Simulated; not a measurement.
## K2Te under changes of volume

One of the cells (45.145 Å³/atom); the others are scaled copies at fixed shape and fractional positions:

```xyz
3
Lattice="0.0000 4.0760 4.0760 4.0760 0.0000 4.0760 4.0760 4.0760 0.0000" Properties=species:S:1:pos:R:3 pbc="T T T"
Te    0.0000    0.0000    0.0000
K     6.1140    6.1140    6.1140
K     2.0380    2.0380    2.0380
```

```yaml
Program: an electronic-structure code
Functional: PBE
Potentials_or_basis: built-in PAW
Cutoff: "420 eV (not typed: the program's choice for these potentials)"
k_mesh: 6 × 6 × 6
Occupations: fermi-dirac, width 0.05 eV
Spin: no spin polarisation
```

| volume (Å³/atom) | energy over the lowest point (meV/atom) | pressure (GPa) | gap on the mesh (eV) |
| --- | --- | --- | --- |
| 42.436 | 16.77 | 1.5 | 2.35 |
| 43.339 | 9.68 | 1.1 | 2.30 |
| 44.242 | ? | ? | ? |
| 45.145 | 1.49 | 0.4 | 2.21 |
| 46.048 | 0.00 | 0.1 | 2.16 |
| 46.951 | 0.01 | -0.1 | 2.12 |
| 47.854 | 1.38 | -0.4 | 2.07 |

Question: What does the run at 44.242 Å³/atom give?

Answer: Energy over the lowest point 4.66 meV/atom; pressure 0.7 GPa; gap on the mesh 2.26 eV.

Worked out: A Birch-Murnaghan fit of order 3 (a polynomial in V^(-2/3)) to the other rows has its minimum at 46.49 Å³/atom with B0 = V·E''(V) = 13.1 GPa and B' = 4.4. It gives 4.66 meV/atom at 44.242 Å³/atom, against the run's 4.66, and -dE/dV = 0.7 GPa, against 0.7. A straight line through the other rows of the gap, of slope -2.31 eV per unit of ln V, gives 2.25 eV, against the run's 2.26.

Energies are extrapolated to zero smearing.

Caveats: spin-orbit coupling is left out, which moves the levels of the heavy elements.

A mesh can miss the band edges.

Cost: 7 timed runs behind this (PBE single point; inputs of 3 atoms) needed 0.49 to 0.66 s of wall time each (median 0.51 s), on 2 threads of AMD EPYC 9B45 (Zen 5). Launch command: `dft run input.yaml --threads 2 --pin off --max-ram 5120MiB --backend cpu --events-out ev --progress --plain --runs-dir out`. The hosts were shared, and the program was a development build.
